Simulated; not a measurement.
## Two states of CrF$_{3}$

```yaml
crystal:
  lattice:
    - [2.32429, 1.34193, 4.40050]
    - [-2.32429, 1.34193, 4.40050]
    - [0.00000, -2.68386, 4.40050]
  atoms:
    - { symbol: Cr, position: [0.00000, 0.00000, 0.00000] }
    - { symbol: Cr, position: [0.50000, 0.50000, 0.50000] }
    - { symbol: F, position: [0.91000, 0.59000, 0.25000] }
    - { symbol: F, position: [0.25000, 0.91000, 0.59000] }
    - { symbol: F, position: [0.59000, 0.25000, 0.91000] }
    - { symbol: F, position: [0.09000, 0.41000, 0.75000] }
    - { symbol: F, position: [0.75000, 0.09000, 0.41000] }
    - { symbol: F, position: [0.41000, 0.75000, 0.09000] }
```

Method: r2SCAN; PAW, plane waves to 500 eV, 5×5×5 Γ-centred mesh, fermi-dirac occupations (width 0.1 eV), atoms fixed.

State A: Cr1 up, Cr2 down (collinear spin). State B: Cr1 up, Cr2 up (collinear spin).

Problem. Compare the two self-consistent states.

Solution. State A is lower by 1.2 meV an atom at zero smearing.

| state | free energy (meV/atom) | largest moment in a small sphere (μB) | net moment (μB/cell) | gap on mesh (eV) | pressure (GPa) | largest force (eV/Å) |
| --- | --- | --- | --- | --- | --- | --- |
| A | 0.0 | 2.35 | 0.00 | 3.15 | 8.0 | 0.00 |
| B | 1.2 | 2.39 | 6.00 | 2.61 | 8.4 | 0.06 |

Origin: a database entry at a rescaled volume. Caveats: an odd or shifted mesh can miss the band edges, so this level's true gap may be smaller.

Of two timed runs behind this (inputs of 8 atoms), the shorter took 54 s of wall time and the longer 64 s, on one thread (processor not recorded). The program was a development build.
